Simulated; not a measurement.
TiSe:

```
Se Ti
1.0
     3.55900    0.00000    0.00000
    -1.77950    3.08218    0.00000
     0.00000    0.00000    6.22000
Se Ti
2 2
Direct
  0.66667 0.33333 0.75000
  0.33333 0.66667 0.25000
  0.00000 0.00000 0.50000
  0.00000 0.00000 0.00000
```

Base run:

```yaml
Program: an electronic-structure code
Functional: PBEsol
Potentials_or_basis: all-electron LAPW, non-relativistic
Cutoff: 246 eV (chosen from the basis error)
Basis_error_allowed: 0.002 eV/atom
k_mesh: 9 × 9 × 5
Occupations: fermi-dirac, width 0.05 eV
Spin: no spin polarisation
```

Its results: pressure 0.0 GPa.

**Question.** The run is repeated on the same cell with these changes: potentials or basis from all-electron LAPW, non-relativistic to all-electron LAPW, scalar-relativistic. What comes out?

**Answer.** Pressure -0.7 GPa.

Caveats: relativity is left out, which matters for the heavier elements (some runs).

Run times: two timed runs behind this (PBEsol band structure; inputs of 4 atoms) took 18 s of wall time each, on 2 threads of Arm Neoverse V2. The hosts were shared, so the times are rough. The program was a development build.
